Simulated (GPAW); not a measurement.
# ScCu (Pm-3m) in GPAW: further runs, part 2 of 3

GPAW 26.7.0. The steps go on from the part before.

## Step 3: Phonons, vdW-DF2

The input, run.py:

```python
import json
import numpy as np
from ase import Atoms
from ase.constraints import FixSymmetry
from ase.io import write
from ase.optimize import BFGS
from phonopy import Phonopy
from phonopy.structure.atoms import PhonopyAtoms
from gpaw import GPAW, PW

atoms = Atoms(['Cu', 'Sc'],
              cell=[[3.256, 0.0, 0.0],
                    [0.0, 3.256, 0.0],
                    [0.0, 0.0, 3.256]],
              scaled_positions=[[0.0, 0.0, 0.0],
                                [0.5, 0.5, 0.5]],
              pbc=True)

calc = GPAW(mode=PW(510),
            xc={'name': 'vdW-DF2', 'backend': 'libvdwxc'},
            kpts={'size': (8, 8, 8), 'gamma': True},
            occupations={'name': 'fermi-dirac', 'width': 0.05},
            nbands=23,
            convergence={'density': 1e-06, 'eigenstates': 1e-09},
            maxiter=150,
            txt='gpaw.txt')
atoms.calc = calc
atoms.set_constraint(FixSymmetry(atoms))
BFGS(atoms, trajectory='relax.traj', logfile='-').run(fmax=0.005, steps=40)
atoms.set_constraint()
energy = atoms.get_potential_energy()
forces = atoms.get_forces()
calc.write('gs.gpw')
write('result.traj', atoms)
print('Cell:', atoms.cell.cellpar().round(4))
print(atoms.get_scaled_positions().round(5))

def force_constants(scale):
    unit = PhonopyAtoms(symbols=atoms.get_chemical_symbols(), cell=atoms.cell[:] * scale**(1 / 3),
                        scaled_positions=atoms.get_scaled_positions())
    ph = Phonopy(unit, supercell_matrix=np.diag([1, 1, 1]), primitive_matrix=np.eye(3), symprec=1e-4)
    ph.generate_displacements(distance=0.02)
    forces = []
    for i, sc in enumerate(ph.supercells_with_displacements):
        a = Atoms(sc.symbols, cell=sc.cell, scaled_positions=sc.scaled_positions, pbc=True)
        c = GPAW(mode=PW(510),
                 xc={'name': 'vdW-DF2', 'backend': 'libvdwxc'},
                 kpts={'size': (8, 8, 8), 'gamma': True},
                 occupations={'name': 'fermi-dirac', 'width': 0.05},
                 nbands=23,
                 convergence={'density': 1e-06, 'eigenstates': 1e-09},
                 maxiter=150,
                 txt=f'disp-{scale:.3f}-{i:02d}.txt')
        a.calc = c
        f = a.get_forces()
        forces.append(f - f.mean(axis=0))
        print(f'displacement {i}: drift', f.mean(axis=0).round(5), flush=True)
    ph.forces = forces
    ph.produce_force_constants()
    ph.symmetrize_force_constants()
    return ph

qpoints = [[0.0, 0.0, 0.0]]
results = {}
for scale in [1.0]:
    ph = force_constants(scale)
    ph.run_qpoints(qpoints)
    nu = ph.qpoints.frequencies * 33.35641  # THz to cm^-1
    results[f'{scale:.3f}'] = nu.tolist()
    for qp, f in zip(qpoints, nu):
        print(scale, np.round(qp, 4), f.round(2))
json.dump(results, open('phonons.json', 'w'))
```

Potentials or basis: GPAW PAW data sets (gpaw-data 1.2.1), pw.

The run is started by

```bash
$ OMP_NUM_THREADS=1 python run.py
```

gpaw.txt:

```text
__  _  _
 | _ |_)|_||  |
 |__||  | ||/\| - 26.7.0

Input parameters:
  mode=PW(ecut=510.0),
  convergence={'density': 1e-06, 'eigenstates': 1e-09},
  kpts=MonkhorstPack(size=(8, 8, 8), gamma=True),
  maxiter=150,
  nbands=23,
  occupations=Occupations(name='fermi-dirac', width=0.05),
  xc=XC(name='vdW-DF2', backend='libvdwxc')

Diagonalizing LCAO Hamiltonian
Converting LCAO to pw mode
   .-------.
  /|       |
 * |       |
 | |  Sc   |
 | .-------.
 |/       /
 Cu------*

Atoms  # Å, Bohr magnetons
|   | symbol |        x |        y |        z |    initial magnetic moments |
|---|--------|----------|----------|----------|-----------------------------|
| 0 |     Cu | 0.000000 | 0.000000 | 0.000000 | ( 0.0000,  0.0000,  0.0000) |
| 1 |     Sc | 1.628000 | 1.628000 | 1.628000 | ( 0.0000,  0.0000,  0.0000) |

Unit cell  # Å
| periodic |        x |        y |        z |  lengths |    angles |
|----------|----------|----------|----------|----------|-----------|
|      yes | 3.256000 | 0.000000 | 0.000000 | 3.256000 | 90.000000 |
|      yes | 0.000000 | 3.256000 | 0.000000 | 3.256000 | 90.000000 |
|      yes | 0.000000 | 0.000000 | 3.256000 | 3.256000 | 90.000000 |

Number of symmetries: 48
Symmetry operations  # r_c * U_cc + t_c -> r_c
|    | kind |            matrix            |
|----|------|------------------------------|
|  0 |  E   |  1, 0, 0,  0, 1, 0,  0, 0, 1 |
|  1 |  σ   |  1, 0, 0,  0, 1, 0,  0, 0,-1 |
|  2 |  σ   |  1, 0, 0,  0, 0, 1,  0, 1, 0 |
|  3 |  C4  |  1, 0, 0,  0, 0, 1,  0,-1, 0 |
|  4 |  C4  |  1, 0, 0,  0, 0,-1,  0, 1, 0 |
|  5 |  σ   |  1, 0, 0,  0, 0,-1,  0,-1, 0 |
|  6 |  σ   |  1, 0, 0,  0,-1, 0,  0, 0, 1 |
|  7 |  C2  |  1, 0, 0,  0,-1, 0,  0, 0,-1 |
|  8 |  σ   |  0, 1, 0,  1, 0, 0,  0, 0, 1 |
|  9 |  C2  |  0, 1, 0,  1, 0, 0,  0, 0,-1 |
| 10 |  C3  |  0, 1, 0,  0, 0, 1,  1, 0, 0 |
| 11 |  S6  |  0, 1, 0,  0, 0, 1, -1, 0, 0 |
| 12 |  S6  |  0, 1, 0,  0, 0,-1,  1, 0, 0 |
| 13 |  C3  |  0, 1, 0,  0, 0,-1, -1, 0, 0 |
| 14 |  C4  |  0, 1, 0, -1, 0, 0,  0, 0, 1 |
| 15 |  S4  |  0, 1, 0, -1, 0, 0,  0, 0,-1 |
| 16 |  C3  |  0, 0, 1,  1, 0, 0,  0, 1, 0 |
| 17 |  S6  |  0, 0, 1,  1, 0, 0,  0,-1, 0 |
| 18 |  σ   |  0, 0, 1,  0, 1, 0,  1, 0, 0 |
| 19 |  C4  |  0, 0, 1,  0, 1, 0, -1, 0, 0 |
| 20 |  C2  |  0, 0, 1,  0,-1, 0,  1, 0, 0 |
| 21 |  S4  |  0, 0, 1,  0,-1, 0, -1, 0, 0 |
| 22 |  S6  |  0, 0, 1, -1, 0, 0,  0, 1, 0 |
| 23 |  C3  |  0, 0, 1, -1, 0, 0,  0,-1, 0 |
| 24 |  S6  |  0, 0,-1,  1, 0, 0,  0, 1, 0 |
| 25 |  C3  |  0, 0,-1,  1, 0, 0,  0,-1, 0 |
| 26 |  C4  |  0, 0,-1,  0, 1, 0,  1, 0, 0 |
| 27 |  σ   |  0, 0,-1,  0, 1, 0, -1, 0, 0 |
| 28 |  S4  |  0, 0,-1,  0,-1, 0,  1, 0, 0 |
| 29 |  C2  |  0, 0,-1,  0,-1, 0, -1, 0, 0 |
| 30 |  C3  |  0, 0,-1, -1, 0, 0,  0, 1, 0 |
| 31 |  S6  |  0, 0,-1, -1, 0, 0,  0,-1, 0 |
| 32 |  C4  |  0,-1, 0,  1, 0, 0,  0, 0, 1 |
| 33 |  S4  |  0,-1, 0,  1, 0, 0,  0, 0,-1 |
| 34 |  S6  |  0,-1, 0,  0, 0, 1,  1, 0, 0 |
| 35 |  C3  |  0,-1, 0,  0, 0, 1, -1, 0, 0 |
| 36 |  C3  |  0,-1, 0,  0, 0,-1,  1, 0, 0 |
| 37 |  S6  |  0,-1, 0,  0, 0,-1, -1, 0, 0 |
| 38 |  σ   |  0,-1, 0, -1, 0, 0,  0, 0, 1 |
| 39 |  C2  |  0,-1, 0, -1, 0, 0,  0, 0,-1 |
| 40 |  σ   | -1, 0, 0,  0, 1, 0,  0, 0, 1 |
| 41 |  C2  | -1, 0, 0,  0, 1, 0,  0, 0,-1 |
| 42 |  C2  | -1, 0, 0,  0, 0, 1,  0, 1, 0 |
| 43 |  S4  | -1, 0, 0,  0, 0, 1,  0,-1, 0 |
| 44 |  S4  | -1, 0, 0,  0, 0,-1,  0, 1, 0 |
| 45 |  C2  | -1, 0, 0,  0, 0,-1,  0,-1, 0 |
| 46 |  C2  | -1, 0, 0,  0,-1, 0,  0, 0, 1 |
| 47 |  i   | -1, 0, 0,  0,-1, 0,  0, 0,-1 |

BZ-sampling:
  Number of BZ points: 512
  Number of IBZ points: 35

  Monkhorst-Pack size: [8, 8, 8]
  Monkhorst-Pack shift: [0.0625, 0.0625, 0.0625]

K-points  # in reciprocal-cell coordinates
|     |                                coordinates |     weight |
|-----|--------------------------------------------|------------|
|   0 | (  0.00000000,   0.00000000,   0.00000000) | 0.00195312 |
|   1 | (  0.12500000,   0.00000000,   0.00000000) | 0.01171875 |
|   2 | (  0.12500000,   0.12500000,   0.00000000) | 0.02343750 |
|   3 | (  0.12500000,   0.12500000,   0.12500000) | 0.01562500 |
|   4 | (  0.25000000,   0.00000000,   0.00000000) | 0.01171875 |
|   5 | (  0.25000000,   0.12500000,   0.00000000) | 0.04687500 |
|   6 | (  0.25000000,   0.12500000,   0.12500000) | 0.04687500 |
|   7 | (  0.25000000,   0.25000000,   0.00000000) | 0.02343750 |
|   8 | (  0.25000000,   0.25000000,   0.12500000) | 0.04687500 |
|   9 | (  0.25000000,   0.25000000,   0.25000000) | 0.01562500 |
| ... |                                            |            |
|  34 | (  0.50000000,   0.50000000,   0.50000000) | 0.00195312 |

Plane wave coefficients: 920
Cutoff: 510.0 eV

Spin-components: 1 (collinear spins)
Bands:           23
Projectors:      12
Spin-degeneracy: 2
Datatype:        complex128

Parallelization:
  kpt:    1
  domain: 1
  band:   1

Density:
  Valence electrons: 22.0
  Components: 1
  Grid points: [18 18 18]
  Charge: 0.0  # |e|

Potential:
  Grid points: [18 18 18]

species:
  Cu:
    name:    Copper
    Z:       29.0
    valence: 11
    core:    18
    charge:  0.0  # [|e|]
    compensation charges:
      type: gauss
      rc: 0.33  # [Å]
      lmax: 2
    cutoffs:
      filter: 2.06  # [Å]
      core: 2.43  # [Å]
    projectors
    | kind |    occ | energy [eV] | rcut [Å] |
    |------|--------|-------------|----------|
    |   4s |  1.000 |      -4.609 |    1.164 |
    |   4p |  0.000 |      -0.698 |    1.164 |
    |   3d | 10.000 |      -5.039 |    1.058 |
    |    s |        |      22.603 |    1.164 |
    |    p |        |      26.513 |    1.164 |
    |    d |        |      22.172 |    1.058 |

    Using partial waves for Cu as LCAO basis

  Sc:
    name:    Scandium
    Z:       21.0
    valence: 11
    core:    10
    charge:  0.0  # [|e|]
    compensation charges:
      type: gauss
      rc: 0.39  # [Å]
      lmax: 2
    cutoffs:
      filter: 2.14  # [Å]
      core: 1.08  # [Å]
    projectors
    | kind |    occ | energy [eV] | rcut [Å] |
    |------|--------|-------------|----------|
    |   3s |  2.000 |     -55.031 |    1.228 |
    |   4s |  2.000 |      -4.183 |    1.228 |
    |   3p |  6.000 |     -33.625 |    1.281 |
    |   4p |  0.000 |      -1.467 |    1.281 |
    |   3d |  1.000 |      -3.233 |    1.196 |
    |    d |        |      23.979 |    1.196 |

    Using partial waves for Sc as LCAO basis

Reference energy: -65810.334962  # eV

eigensolver:
  PPCG
  Converge bands: occupied
  niter=2

density mixing:
  MSR1-Mixer
  Pratt-step length: 0.05
  Maximum mixing coefficient: 0.75
  Old densities: 10
  SVD Regularization: 0.005
  Good broyden scale: 1.0
  Trust region scale: 1.0
  Backstep threshold: 4.0
  History deletion threshold: 6.0
  Fourier metric: weight=20.0, sigma=0.015

occupation numbers:
  Fermi-Dirac:
    width: 0.0500  # eV

poisson solver:
  ecut: 4080.0  # eV

xc functional:
  name: vdW-DF2 with libvdwxc
  Mode: serial
  Semilocal: GGA_X_RPW86+LDA_C_PW with 2 nearest neighbor stencil
  Local blocksize: 36 x 36 x 36
  PAW datasets: PBE

convergence criteria:
- Maximum integral of absolute [dens]ity change: 1e-06 electrons / valence electron
- Maximum integral of absolute [eigenst]ate change: 1e-09 eV^2 / valence electron
- Maximum [total energy] change in last 3 cyles: 0.0005 eV / valence electron
maximum number of iterations: 150

SCF iterations
|iter     | |      energy | eigst |  dens |
|---------|-|-------------|-------|-------|
|iter:   1| | -112.817829 | +0.15 |       |
|iter:   2| | -111.210957 | -1.12 | -0.85 |
|iter:   3| | -110.815667 | -2.14 | -1.18 |
|iter:   4| | -110.672924 | -1.92 | -1.39 |
|iter:   5| | -110.649436 | -3.11 | -1.84 |
|iter:   6| | -110.646130 | -2.68 | -2.03 |
|iter:   7| | -110.642906c| -3.92 | -2.19 |
|iter:   8| | -110.638518c| -3.89 | -2.35 |
|iter:   9| | -110.638445c| -5.31 | -3.00 |
|iter:  10| | -110.638434c| -5.30 | -3.25 |
|iter:  11| | -110.638435c| -7.22 | -4.34 |
|iter:  12| | -110.638435c| -7.43 | -4.61 |
|iter:  13| | -110.638436c| -8.72 | -5.47 |
|iter:  14| | -110.638436c| -9.76c| -5.64 |
|iter:  15| | -110.638436c|-10.39c| -6.31c|

Converged in 15 steps
Energy contributions relative to reference atoms: (reference = -65810.334962)

Energy contributions:
  Kinetic:         -12.072935
  Coulomb:           9.750752
  Zero:              0.167987
  External:          0.000000
  Xc:             -108.475689
  Entropy:          -0.017100
  Spinorbit:         0.000000
  ----------------------------
  Free energy:    -110.646986
  Extrapolated:   -110.638436

dipole moment: (-7.132122, -7.132122, -7.132122)  # |e|*Ang

Fermi level: 7.248
Eigenvalues  # (at kpt = [0.000, 0.000, 0.000])
| band index |      eig [eV] | occ [0-2] |
|------------|---------------|-----------|
|          0 |       -42.806 |     2.000 |
|        ... |               |           |
|          2 |       -21.364 |     2.000 |
|          3 |       -21.364 |     2.000 |
|          4 |         0.224 |     2.000 |
|          5 |         3.270 |     2.000 |
|          6 |         3.270 |     2.000 |
|          7 |         4.072 |     2.000 |
[... 8 lines left out ...]
|         16 |        14.037 |     0.000 |
|         17 |        14.037 |     0.000 |
|        ... |               |           |
|         22 |        25.933 |     0.000 |

No gap
No difference between direct/indirect transitions

Forces  # eV/Ang
|        x |        y |        z |
|----------|----------|----------|
|  0.00000 | -0.00000 |  0.00000 |  # Cu   0
| -0.00000 | -0.00000 | -0.00000 |  # Sc   1

# Writing to gs.gpw (mode='')
```

It took 2 min on 1 thread of Intel Xeon at 2.80GHz (Skylake/Cascade Lake), shared host; peak memory 0.27 GiB.

What came out:

```
Free energy                   : -110.6470 eV
Band gap on the k mesh        : none (metal or under the smearing width)
Highest phonon frequency at Γ : 190 cm⁻¹
```

Final structure:
```
Cu Sc
1.0
     3.25600    0.00000    0.00000
     0.00000    3.25600    0.00000
     0.00000    0.00000    3.25600
Cu Sc
1 1
Cartesian
  0.0000 0.0000 0.0000
  1.6280 1.6280 1.6280
```

Levels at points of the mesh, in eV from the Fermi level:
```
           k point  band 7  band 8  band 9  band 10  band 11  band 12  band 13  band 14  band 15  band 16
(0.00, 0.00, 0.00)   -3.98   -3.18   -3.18    -3.18     0.36     0.36     2.81     2.81     2.81     6.79
(0.50, 0.00, 0.00)   -3.28   -3.28   -3.19    -3.08    -2.25     0.16     1.16     1.16     2.72     3.90
(0.50, 0.50, 0.00)   -3.49   -3.49   -2.86    -1.97     0.25     0.25     0.75     2.21     2.21     3.46
(0.50, 0.50, 0.50)   -3.61   -2.85   -2.85    -1.50    -1.50    -1.50     2.89     3.52     3.52     6.40
```

Phonon frequencies in cm⁻¹ (negative: imaginary):
```csv
q point,frequencies
"(0.000, 0.000, 0.000)",0 0 0 190 190 190
```

(Continued in part 3 of 3.)
